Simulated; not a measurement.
# SrO2: a relaxation, part 3 of 3

Aim: relax the cell and atoms of SrO2.

DFT PBE, scalar-relativistic, plane waves, PAW. Earlier steps stand in the parts before.

## Step 5: Changing settings: lower_state_search full

input.yaml

```yaml
crystal:
  lattice:
    - [-1.7816453548, 1.7816453548, 3.407670807]
    - [1.7816453548, -1.7816453548, 3.407670807]
    - [1.7816453548, 1.7816453548, -3.407670807]
  atoms:
    - { symbol: Sr, position: [0.0, 0.0, 0.0] }
    - { symbol: O, position: [0.3897758343, 0.3897758343, 0.0] }
    - { symbol: O, position: [0.6102241657, 0.6102241657, 0.0] }
basis:
  ecutwfc: 420
kpoints:
  mp_grid: { grid: [10, 10, 10] }
hamiltonian:
  xc: pbe
scf:
  occupations: { method: gaussian, width: 0.02 }
  lower_state_search: full
output:
  forces: true
  eigenvalues: true
  stress: true
```

The run is started by

```bash
$ dft run input.yaml --threads 4 --pin off --max-ram 9216MiB --backend cpu --events-out ev --progress --plain --runs-dir out
```

Standard output:

```text
Warning: RAYON_NUM_THREADS=4 ignored (pool sized by the plan → 4); use --threads N
the run goes by scf.lower_state_search full: where its kind and settings allow, a search for a lower-energy state can add stability tests and further SCF calculations, which can take many times as long as the SCF (see the manual's entry of the key); standard usually adds fewer, off none
Engine: dft, x86_64-unknown-linux-gnu
Pseudopotentials: kind: paw
Pseudopotential: Sr, paw, valence charge 10, recommended cutoff 420 eV (normal), Sr.paw
Pseudopotential: O, paw, valence charge 6, recommended cutoff 420 eV (normal), O.paw
Functional definition: PBE
  parameter kappa = 0.804
  parameter beta = 0.06672455060314922
  exchange = pbe_x(kappa = kappa, mu = beta*pi^2/3)
  correlation = pbe_c(beta = beta)
Crystal: 3 atoms, lattice volume = 43.267 Å³
Basis set: ecut = 420 eV, 827 PW (Γ), exchange–correlation on 60×60×60 points (8 copies of the dense FFT grid, shifted against one another)
Bands: 15, of which v1, the nominal top of the filled ones, is band 11 counted from 1 (10 counted from 0)
Symmetry: 16 space group operations
Space group: I4/mmm (ITA 139), of the structure as read, at distance tolerance 3.5e-5 Å
k-points: 102 of 1000
Non-local potential: Sr, projectors of the file, l = 0: 3, l = 1: 2, l = 2: 2
Non-local potential: O, projectors of the file, l = 0: 2, l = 1: 2, l = 2: 1
PAW form: soft (Blöchl's): semilocal exchange-correlation on the pseudo side does not see the compensation charge
PAW one-centre angular grid: Sr, 110 points (default); XC on 64 Gauss nodes
PAW one-centre angular grid: O, 110 points (default); XC on 64 Gauss nodes
Initial density: superposition of atomic densities (neutral atoms: chi_scale 0, normalization atom), corrected by the library's trained network
Initial wavefunctions: pseudopotential atomic-orbital guess
Functional: x = pbe(κ = 0.804, μ = 0.2195149727645171), c = pbe(β = 0.06672455060314922)
SCF iter   1: F=—  HF=-4679.776949 eV  |F-HF|=—  |Δ(HF+E_count)|=         —  Δρ=3.85e-3  dr2=5.23e-3  ethr=1.77e-3  ⟨swp⟩=7.1  Hψ=10500  notcnv=0
preconditioner: auto → none  [insulator: Δε(μ)=2.990 eV  Ē_g=15.758 eV  σ=0.020 eV  W_gap=1.00  n_scr=10 (ndim 8)  ℏωp=25.2 eV  f_vac=0.002  D(μ)=0.00/eV (n_scr^D=0)  ε∞_Penn≈3.6]
SCF iter   2: F=—  HF=-4679.779289 eV  |F-HF|=—  |Δ(HF+E_count)|=   2.34e-3  Δρ=1.75e-3  dr2=7.41e-4  ethr=2.38e-5  ⟨swp⟩=2.5  Hψ=3386  notcnv=0
SCF iter   3: F=—  HF=-4679.779620 eV  |F-HF|=—  |Δ(HF+E_count)|=   3.31e-4  Δρ=6.88e-4  dr2=1.03e-4  ethr=3.37e-6  ⟨swp⟩=2.0  Hψ=2341  notcnv=0
SCF iter   4: F=—  HF=-4679.779776 eV  |F-HF|=—  |Δ(HF+E_count)|=   1.56e-4  Δρ=1.61e-4  dr2=8.07e-6  ethr=4.66e-7  ⟨swp⟩=2.6  Hψ=2607  notcnv=0
SCF iter   5: F=—  HF=-4679.779807 eV  |F-HF|=—  |Δ(HF+E_count)|=   3.08e-5  Δρ=3.01e-5  dr2=4.32e-7  ethr=3.67e-8  ⟨swp⟩=2.4  Hψ=2470  notcnv=0
SCF iter   6: F=-4679.779807 eV  HF=-4679.779807 eV  |F-HF|=5.42e-10  |Δ(HF+E_count)|=   2.97e-8  Δρ=3.86e-6  dr2=4.28e-9  ethr=4.55e-10  ⟨swp⟩=7.2  Hψ=7860  notcnv=0
SCF 1 converged in 6 iterations: F = -4679.779807 eV  dr2 = 4.28e-9
Symmetry: 1 space group operations
k-points: 504 of 1000 (time reversal used)
Initial density: read from a saved state, or passed on in memory by an earlier SCF of this step, an earlier step, the calling program or the single point that the run made first
iter 1 solved again at ethr=1.64e-6 eV; its pass at ethr=3.10e-3 eV (dr2=3.62e-4 eV) is discarded
SCF iter   1: F=—  HF=-4679.779806 eV  |F-HF|=—  |Δ(HF+E_count)|=         —  Δρ=3.94e-6  dr2=4.34e-9  ethr=1.64e-6  ⟨swp⟩=3.4  Hψ=73271  notcnv=0
eigensolver tolerance schedule: the retry pair's looser diagonalisation over-reported the residual by 83419.96 of it (diagonalisation noise at an unbounded share of the residual, at the tolerance the schedule requests for it); recorded, not acted on — ethr = c·dr2/N_el stays at c = 1.0e-1
preconditioner: auto → none  [insulator: Δε(μ)=2.986 eV  Ē_g=15.755 eV  σ=0.020 eV  W_gap=1.00  n_scr=10 (ndim 8)  ℏωp=25.2 eV  f_vac=0.000  D(μ)=0.00/eV (n_scr^D=0)  ε∞_Penn≈3.6]
SCF iter   2: F=—  HF=-4679.779807 eV  |F-HF|=—  |Δ(HF+E_count)|=   4.91e-7  Δρ=1.76e-6  dr2=1.01e-9  ethr=1.97e-11  ⟨swp⟩=4.1  Hψ=21427  notcnv=0
iter 3 did not close the SCF: its close was put off for the readings that it lacked (scf_convergence_deferred on its scf_iter line)
SCF iter   3: F=-4679.779807 eV  HF=-4679.779807 eV  |F-HF|=2.05e-10  |Δ(HF+E_count)|=  4.99e-10  Δρ=8.57e-7  dr2=1.97e-10  ethr=4.61e-12  ⟨swp⟩=2.7  Hψ=12903  notcnv=0
iter 4 did not close the SCF: its close was put off for the readings that it lacked (scf_convergence_deferred on its scf_iter line)
SCF iter   4: F=-4679.779807 eV  HF=-4679.779807 eV  |F-HF|=9.09e-13  |Δ(HF+E_count)|=  2.36e-10  Δρ=1.47e-7  dr2=5.99e-12  ethr=1.00e-12  ⟨swp⟩=2.3  Hψ=12499  notcnv=0
iter 5 did not close the SCF: its close was put off for the readings that it lacked (scf_convergence_deferred on its scf_iter line)
SCF iter   5: F=-4679.779807 eV  HF=-4679.779807 eV  |F-HF|=0.00e0  |Δ(HF+E_count)|=  9.09e-13  Δρ=3.54e-8  dr2=6.09e-13  ethr=1.00e-12  ⟨swp⟩=1.0  Hψ=7560  notcnv=0
iter 6 did not close the SCF: its close was put off for the readings that it lacked (scf_convergence_deferred on its scf_iter line)
SCF iter   6: F=-4679.779807 eV  HF=-4679.779807 eV  |F-HF|=1.82e-12  |Δ(HF+E_count)|=  1.82e-12  Δρ=1.18e-8  dr2=3.45e-14  ethr=1.00e-12  ⟨swp⟩=1.0  Hψ=7560  notcnv=0
SCF iter   7: F=-4679.779807 eV  HF=-4679.779807 eV  |F-HF|=9.09e-13  |Δ(HF+E_count)|=  1.82e-12  Δρ=2.60e-9  dr2=1.64e-15  ethr=1.00e-12  ⟨swp⟩=1.0  Hψ=17136  notcnv=0
SCF 2 converged in 7 iterations: F = -4679.779807 eV  dr2 = 1.64e-15
an SCF from the run's close, with 15 of the crystal's symmetry operations given up (504 k-points in place of 102), reached no lower state that the run goes on to. This is no proof of a minimum
SCF converged after 6 iterations
Free energy (F): -4679.779807 eV
Harris-Foulkes:  -4679.779807 eV  (|F-HF|=5.42e-10)
Internal energy: -4679.779807 eV  (E = F + TS)
E sigma→0 (E₀):  -4679.779807 eV
Fermi energy:    9.459428 eV
--- Per-component energies (eV) ---
  E_band       = -85.988604
  E_kinetic    = 594.739594
  E_local      = -1263.223742  (includes V_loc(G=0)·N_el)
  E_nonlocal   = 298.223018
  E_hartree    = 373.170825
  E_xc         = -321.829561
  E_vxc        = -351.528338  (∫ρ·V_xc dr)
  E_paw        = -3009.513115  (= ΣΔE_a)
  E_vpaw       = -110.544932  (= ΣTr[D̂ρ^β])
  E_aug_tail   = 0.004815  (compensation charges beyond the density's cutoff)
  E_ewald      = -1351.351640
  E_smearing   = -0.000000  (= −TS)
  E_closure    = -0.000000  (closes the sum)
  Σ components = -4679.779807   (vs F -4679.779807, Δ=0.00e0)
--- Forces (eV/Å), atoms counted from 1 ---
  atom   1  Sr    -0.00000000     0.00000000     0.00000000
  atom   2  O     -0.00000000    -0.00000000    -0.00011951
  atom   3  O      0.00000000    -0.00000000     0.00011951
  max |Σ_I F_I| component: 7.81e-18 eV/Å
--- Stress (GPa, compression-positive) ---
        0.017489       0.000000       0.000000
        0.000000       0.017489       0.000000
        0.000000      -0.000000       0.026236
  P = ⅓ Tr σ = 0.0204 GPa (0.204 kbar)
--- Band table (eV; the first three rows and the last of 102) ---
  k-point 0: bands = ["-25.5740", "-12.8171", "-7.4600", "-7.3789", "-7.3789", "-6.3783", "1.6080", "4.5292", "4.5292", "6.8895", "6.8895", "11.9480", "12.6884", "12.7967", "15.4205"]
  k-point 1: bands = ["-25.5598", "-12.8710", "-7.4554", "-7.4325", "-7.2924", "-6.4100", "1.6643", "4.1295", "4.4983", "6.7564", "7.0779", "12.4057", "12.6557", "13.3157", "15.4761"]
  k-point 2: bands = ["-25.5238", "-12.9556", "-7.5706", "-7.4953", "-7.2170", "-6.4231", "1.8129", "3.5460", "4.4542", "6.4245", "7.4735", "12.5696", "13.6563", "14.2216", "15.5539"]
  k-point 101: bands = ["-25.5378", "-12.7248", "-8.8269", "-7.4547", "-7.4547", "-5.5052", "2.9324", "4.2455", "4.2455", "7.9666", "7.9666", "11.0325", "11.4450", "14.1019", "16.3790"]
```

Run time: 19 s. Hardware: 4 threads of an x86-64 CPU, shared host; peak memory 0.85 GiB.

```tsv
run	ending	energy change	pressure (GPa)	gap (eV)	force (eV/Å)	cycles	time
step 4	converged	0	0.0	2.99	0.00	-	6.1 s
variant	converged	0.0 meV/atom	0.0	2.99	0.00	6	19 s
```

The changed input (search for lower states) leaves the energy the same to the digits printed.

## Step 6: Summary of results

What follows sums up all 3 parts. Changes of volume or cell count from the first structure of part 1.

| quantity | value |
| --- | --- |
| relaxed cell (conventional) | a = 3.563 Å, b = 3.563 Å, c = 6.815 Å, α = 90.00°, β = 90.00°, γ = 90.00° |
| space group (0.01 Å) | I4/mmm (No. 139) |
| volume | 14.42 Å³/atom |
| formation energy (elements from runs with the same settings, not shown) | -1.87 eV/atom |
| gap on the mesh | 2.99 eV |
| step 5, run with lower_state_search full (against step 4) | 0.0 meV/atom |

The cell grew by 4.8 % in volume on relaxing. PBE usually gives cells somewhat too large.

The gaps are Kohn-Sham values of a semilocal functional, not quasiparticle or optical gaps. Such gaps usually fall short of the measured ones.
